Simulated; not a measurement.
A relaxation computed with an electronic-structure code, from input to last step.

```yaml
crystal:
  lattice:
    - [4.5764384546, 0.0, 0.0]
    - [0.0, 4.5764384546, 0.0]
    - [0.0, 0.0, 14.8731529916]
  atoms:
    - { symbol: Ba, position: [0.0, 0.0, 0.0] }
    - { symbol: Ba, position: [0.0, 0.5, 0.25] }
    - { symbol: Ba, position: [0.5, 0.5, 0.5] }
    - { symbol: Ba, position: [0.5, 0.0, 0.75] }
    - { symbol: Ge, position: [0.0, 0.0, 0.4168884384] }
    - { symbol: Ge, position: [0.5, 0.0, 0.1668884384] }
    - { symbol: Ge, position: [0.5, 0.0, 0.3331115616] }
    - { symbol: Ge, position: [0.5, 0.5, 0.0831115616] }
    - { symbol: Ge, position: [0.5, 0.5, 0.9168884384] }
    - { symbol: Ge, position: [0.0, 0.5, 0.6668884384] }
    - { symbol: Ge, position: [0.0, 0.5, 0.8331115616] }
    - { symbol: Ge, position: [0.0, 0.0, 0.5831115616] }
basis:
  ecutwfc: 420
kpoints:
  mp_grid: { grid: [8, 8, 4] }
hamiltonian:
  xc: pbesol
scf:
  occupations: { method: gaussian, width: 0.1 }
output:
  forces: true
  stress: true
  eigenvalues: true
relax:
  adjacent_minimum: "off"
  f_tol: 0.008
  max_steps: 40
  cell: { stress_tol: 0.015, fix: [a, b, gamma] }
```

```bash
dft run input.yaml --threads 1 --pin off --max-ram 2560MiB --backend cpu --events-out ev --progress --plain --runs-dir out
```

Computed with an electronic-structure code, DFT PBEsol, scalar-relativistic, plane waves, PAW.

Of 4 frames 3 are shown, positions in Å and forces in eV/Å; the SCF threshold varies from step to step. Steps run on the plane waves of an earlier cell, with a Pulay correction in the pressure. The basis is chosen afresh for the last frame, the zero of the energies, and at times for earlier ones too; energy and pressure can step there, also at an unchanged geometry. Where two frames share a geometry here, they differ by under 2 meV/atom and 0.3 GPa.

```xyz
12
Lattice="4.5764 0.0000 0.0000 0.0000 4.5764 0.0000 0.0000 0.0000 14.8732" Properties=species:S:1:pos:R:3:forces:R:3 pbc="T T T" step=1 free_energy_over_end_meV_per_atom=0.13 pressure_GPa=1.89
Ba    0.0000    0.0000    0.0000    0.0000    0.0000    0.0000
Ba    0.0000    2.2882    3.7183    0.0000    0.0000    0.0000
Ba    2.2882    2.2882    7.4366    0.0000    0.0000    0.0000
Ba    2.2882    0.0000   11.1549    0.0000    0.0000    0.0000
Ge    0.0000    0.0000    6.2004    0.0000    0.0000    0.0646
Ge    2.2882    0.0000    2.4822    0.0000    0.0000    0.0646
Ge    2.2882    0.0000    4.9544    0.0000    0.0000   -0.0646
Ge    2.2882    2.2882    1.2361    0.0000    0.0000   -0.0646
Ge    2.2882    2.2882   13.6370    0.0000    0.0000    0.0646
Ge    0.0000    2.2882    9.9187    0.0000    0.0000    0.0646
Ge    0.0000    2.2882   12.3910    0.0000    0.0000   -0.0646
Ge    0.0000    0.0000    8.6727    0.0000    0.0000   -0.0646
12
Lattice="4.5764 0.0000 0.0000 0.0000 4.5764 0.0000 0.0000 0.0000 14.9024" Properties=species:S:1:pos:R:3:forces:R:3 pbc="T T T" step=2 free_energy_over_end_meV_per_atom=0.01 pressure_GPa=1.80
Ba    0.0000    0.0000    0.0000    0.0000    0.0000    0.0000
Ba    0.0000    2.2882    3.7256    0.0000    0.0000    0.0000
Ba    2.2882    2.2882    7.4512    0.0000    0.0000    0.0000
Ba    2.2882    0.0000   11.1768    0.0000    0.0000    0.0000
Ge    0.0000    0.0000    6.2173    0.0000    0.0000    0.0155
Ge    2.2882    0.0000    2.4917    0.0000    0.0000    0.0155
Ge    2.2882    0.0000    4.9595    0.0000    0.0000   -0.0155
Ge    2.2882    2.2882    1.2339    0.0000    0.0000   -0.0155
Ge    2.2882    2.2882   13.6685    0.0000    0.0000    0.0155
Ge    0.0000    2.2882    9.9429    0.0000    0.0000    0.0155
Ge    0.0000    2.2882   12.4107    0.0000    0.0000   -0.0155
Ge    0.0000    0.0000    8.6851    0.0000    0.0000   -0.0155
12
Lattice="4.5764 0.0000 0.0000 0.0000 4.5764 0.0000 0.0000 0.0000 14.8983" Properties=species:S:1:pos:R:3:forces:R:3 pbc="T T T" step=4 free_energy_over_end_meV_per_atom=0.00 pressure_GPa=1.82
Ba    0.0000    0.0000    0.0000    0.0000    0.0000    0.0000
Ba    0.0000    2.2882    3.7246    0.0000    0.0000    0.0000
Ba    2.2882    2.2882    7.4491    0.0000    0.0000    0.0000
Ba    2.2882    0.0000   11.1737    0.0000    0.0000    0.0000
Ge    0.0000    0.0000    6.2166    0.0000    0.0000    0.0006
Ge    2.2882    0.0000    2.4920    0.0000    0.0000    0.0006
Ge    2.2882    0.0000    4.9571    0.0000    0.0000   -0.0006
Ge    2.2882    2.2882    1.2325    0.0000    0.0000   -0.0006
Ge    2.2882    2.2882   13.6658    0.0000    0.0000    0.0006
Ge    0.0000    2.2882    9.9412    0.0000    0.0000    0.0006
Ge    0.0000    2.2882   12.4063    0.0000    0.0000   -0.0006
Ge    0.0000    0.0000    8.6817    0.0000    0.0000   -0.0006
```

The run took 92 s on 1 thread of AMD EPYC 9R45 96-Core Processor (Zen 5), on a shared host, peak memory 1.2 GiB.